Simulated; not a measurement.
# BaF2 under changes of volume

One of the cells (17.812 Å³/atom); the others are scaled copies at fixed shape and fractional positions:

```
Ba F
1.0
     4.45539    0.00000    0.00000
    -2.22770    3.85848    0.00000
     0.00000    0.00000    6.21667
Ba F
2 4
Direct
  0.66667 0.33333 0.75000
  0.33333 0.66667 0.25000
  0.33333 0.66667 0.75000
  0.66667 0.33333 0.25000
  0.00000 0.00000 0.00000
  0.00000 0.00000 0.50000
```

The cell comes from a database or a generator and needn't be the stable form of this composition.

```yaml
Program: an electronic-structure code
Functional: PBEsol
Potentials_or_basis: all-electron LAPW, scalar-relativistic
Cutoff: 237 eV (chosen from the basis error)
Basis_error_allowed: 0.001 eV/atom
k_mesh: 7 × 7 × 5
Occupations: fermi-dirac, width 0.05 eV
Spin: no spin polarisation
```

```tsv
volume (Å³/atom)	energy over the lowest point (meV/atom)	pressure (GPa)	gap on the mesh (eV)
16.743	0.00	-0.9	6.16
17.099	3.55	-2.3	6.04
17.456	9.90	-3.4	5.91
17.812	?	?	?
18.168	29.72	-5.4	5.68
18.524	42.63	-6.2	5.57
18.881	57.22	-6.9	5.46
```

What does the run at 17.812 Å³/atom give?

Energy over the lowest point 18.73 meV/atom; pressure -4.5 GPa; gap on the mesh 5.80 eV.

Worked out: A Birch-Murnaghan fit of order 3 (a polynomial in V^(-2/3)) to the other rows has its minimum at 16.53 Å³/atom, just outside them, with B0 = V·E''(V) = 72 GPa and B' = 5.0 at fixed shape and positions, which overstates the stiffness. It gives 18.73 meV/atom at 17.812 Å³/atom, against the run's 18.73, and -dE/dV = -4.5 GPa, against -4.5. A straight line through the other rows of the gap, of slope -5.83 eV per unit of ln V (its deformation potential), gives 5.80 eV, against the run's 5.80.

Energies are extrapolated to zero smearing.

Caveats: spin-orbit coupling is left out, which moves the levels of the heavy elements; an odd mesh through Γ misses points on the zone boundary, where band edges often lie.

Time and hardware: 7 timed runs behind this (PBEsol single point; inputs of 6 atoms) took 12 to 14 s of wall time each (median 12 s), on 4 threads of Intel Xeon at 2.5 GHz (Skylake/Cascade Lake). Launch command: `dft run input.yaml --threads 4 --pin off --max-ram 12288MiB --backend cpu --events-out ev --progress --plain --runs-dir out`. The hosts were shared with other jobs. The program was a development build.
